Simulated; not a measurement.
Relaxed structure of MoCl5 on the (110) surface of InP, one molecule per 98.2 Å² (the molecule's atoms stand last):

```xyz
30
Lattice="8.3348 0.0000 0.0000 0.0000 11.7872 0.0000 0.0000 0.0000 26.0644" Properties=species:S:1:pos:R:3 pbc="T T T"
In    2.0837    8.8404    8.0000
In    2.0837    2.9468    8.0000
In    6.2511    8.8404    8.0000
In    6.2511    2.9468    8.0000
P     4.1674    1.4734    8.0000
P     4.1674    7.3670    8.0000
P     0.0000    1.4734    8.0000
P     0.0000    7.3670    8.0000
In    4.1640    6.2240   10.3112
In    4.1609    0.3102   10.2879
In   -0.0046    6.2281   10.3091
In   -0.0053    0.3416   10.3174
P     6.2543   10.6203    9.9409
P     6.2479    4.7285    9.9466
P     2.0700   10.6186    9.9419
P     2.0787    4.7302    9.9454
In    6.2452    2.8766   11.7349
In    6.2480    8.7692   11.7280
In    2.0678    2.8796   11.7339
In    2.0791    8.7673   11.7299
P    -0.0049    7.5490   12.5197
P    -0.0100    1.6611   12.5338
P     4.1646    7.5505   12.5195
P     4.1553    1.6430   12.4746
Mo    4.7736    3.6326   17.3591
Cl    5.3219    5.7590   16.8658
Cl    4.5481    2.8514   19.4430
Cl    4.4413    2.2478   15.6076
Cl    7.0198    3.0505   17.3197
Cl    2.5228    4.1945   17.2626
```

All numbers below come from DFT PBE+D3(BJ), scalar-relativistic, plane waves, PAW. Cutoff 420 eV; k points 2×2×1 on the computed 30-atom cell (Γ-centred); Gaussian smearing, width 0.05 eV; collinear spin. A dipole correction removes the field between periodic images along c.

The slab and the molecular layer are also computed alone at these places.

Q: How does the adsorption energy per molecule split into interaction and deformation?

A: E_ads = -0.315 eV: interaction of the rigid parts -0.298 eV, deformation of the slab +0.012 eV, deformation of the molecule with its lateral interactions -0.029 eV.

Q: How much charge moves across the plane at z = 14.07 Å, midway between slab and molecule?

A: About 0.10 electrons a cell move up to the molecule; half the integral of |Δρ| is 0.19 e.

Wall time of the runs, where recorded: PBE+D3(BJ) cell relaxation (2 atoms), 3.2 s on 4 threads; PBE+D3(BJ) single point (3 runs, 6 to 30 atoms), 11 s to 1.8 min each on 8 threads; PBE+D3(BJ) relaxation (3 runs, 6 to 30 atoms), 70 s to 19 min each on 4 to 8 threads. They ran on Arm Neoverse V1 or Arm Neoverse V2. Launch command of the longest: `dft run input.yaml --threads 8 --pin off --max-ram 20480MiB --backend cpu --events-out ev --progress --plain --runs-dir out`. This isn't a like-for-like benchmark. The hosts were shared, so the times are rough. The program was a development build.
